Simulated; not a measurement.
**Cs3Sb (Fm-3m): the size of the finite step**

```
CELL_PARAMETERS angstrom
0.00000 4.51509 4.51509
4.51509 0.00000 4.51509
4.51509 4.51509 0.00000
ATOMIC_POSITIONS crystal
Cs 0.75000 0.75000 0.75000
Cs 0.25000 0.25000 0.25000
Cs 0.50000 0.50000 0.50000
Sb 0.00000 0.00000 0.00000
```

Unless marked otherwise, the numbers come from PBEsol, PAW on the program's default frozen-core files (fitted under PBE), scalar-relativistic. k mesh 4×4×4, strains of ±0.008, fixed occupations, cutoff 420 eV. The cell was relaxed by PAW under this functional, which moved its volume by -7 % from the database entry's. The structure is one entry of a database and needn't be the stable phase.

Problem. Elastic constants come from stresses at strains of ±0.008 (two-point stencil): C11 = 13.9, C12 = 10.8, C44 = 11.5 GPa. What does an amplitude of 0.04 give?

Solution. C11 = 14.2, C12 = 10.8, C44 = 11.6 GPa. A large step picks up anharmonic terms.

Limits of these numbers: frozen-core PAW files fitted under PBE, their cores solved anew for the functional of the run.

Run times: of two timed runs behind this (PBEsol elastic-constant; inputs of 4 atoms), the shorter took 8.5 s of wall time and the longer 8.7 s, on 2 threads of AMD EPYC 9R45 (Zen 5). The hosts were shared, and the program was a development build.
